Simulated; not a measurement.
Runs of the program on BiClO. It takes space group P4/nmm (No. 129, tetragonal). The conventional cell has a = 3.886 Å, b = 3.886 Å, c = 7.349 Å, α = 90.00°, β = 90.00°, γ = 90.00°. Bi (site symmetry 4mm) is surrounded by 4 O at 2.31 Å. Cl (site symmetry 4mm) is surrounded by 5 Bi at 3.06 to 3.50 Å and 4 O at 3.24 Å and 4 Cl at 3.50 Å. O (site symmetry -4m2) has 4 Bi at 2.31 Å as nearest neighbours.

| level | gap on the mesh (eV) | pressure (GPa) | relaxed volume (Å³/atom) |
| --- | --- | --- | --- |
| r2SCAN | 2.99 | 0.0 | (a) |
| r2SCAN+D3(BJ) | 3.03 | 0.0 | 18.60 |
| r2SCAN+rVV10 | 2.99 | 0.0 | 18.57 |
| r2SCAN+D3(BJ)-ATM | 3.02 | 0.0 | 18.72 |
| r2SCAN+D4 | 3.02 | 0.0 | 18.72 |

Alike in all rows: task relaxation of cell and atoms; potentials or basis built-in PAW; no spin polarisation; cell relaxed; k mesh 7 × 7 × 4; cutoff (eV) 500; smearing fermi-dirac 0.05 eV.

Fill in the values left out.

(a) 19.15.

Caveats: odd divisions of the mesh miss points on the zone boundary, where band edges often lie, so the gap on the mesh can be too wide; the plane-wave basis is chosen anew once the cell has moved, so the energies of steps on either side of that aren't comparable; spin-orbit coupling is left out, which as a rule narrows the gap of such compounds by several tenths of an eV; the PAW data sets come from PBE, with cores solved anew for the run's functional, which leaves a small shift of forces and pressure; the dispersion damping was fitted for another functional or another form of the correction (some runs).

A k mesh can miss the band edges, and the runs leave out spin-orbit coupling on Bi.

Timing: 5 timed runs behind this (inputs of 6 atoms) took 40 to 71 s of wall time each (median 55 s), on 2 threads of Arm Neoverse V1. Among them: r2SCAN+D3(BJ) cell relaxation, 40 s; r2SCAN+D4 cell relaxation, 55 s; r2SCAN cell relaxation, 66 s. Launch command: `dft run input.yaml --threads 2 --pin off --max-ram 5632MiB --backend cpu --events-out ev --progress --plain --runs-dir out`. The times give a sense of scale, and aren't a controlled comparison. The hosts were shared, so the times are rough. The program was a development build.
